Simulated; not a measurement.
Input and command of a plane-wave DFT calculation:

```yaml
crystal:
  lattice:
    - [4.692426351, 0.0, 0.0]
    - [-2.3462131755, 4.0637604254, 0.0]
    - [0.0, 0.0, 5.21606]
  atoms:
    - { symbol: Ba, position: [0.0, 0.0, 0.0] }
    - { symbol: Al, position: [0.6666666667, 0.3333333333, 0.5395] }
    - { symbol: Ge, position: [0.3333333333, 0.6666666667, 0.4551] }
    - { symbol: H, position: [0.6666666667, 0.3333333333, 0.8703] }
basis:
  ecutwfc: 420
kpoints:
  mp_grid: { grid: [6, 6, 6] }
hamiltonian:
  xc: pbesol
scf:
  occupations: { method: gaussian, width: 0.05 }
output:
  forces: true
  stress: true
  eigenvalues: true
```

```bash
dft run input.yaml --threads 1 --pin off --max-ram 2560MiB --backend cpu --events-out ev --progress --plain --runs-dir out
```

Processor: Arm Neoverse V1, 1 thread, on a host shared with other jobs.

Estimate time, memory and problem size.

About 7.9 s on 1 thread of Arm Neoverse V1, on a shared host, peak memory 0.35 GiB. It solves 18 bands at 34 k points (the mesh reduced by symmetry) with about 1943 plane waves, in 6 SCF iterations.
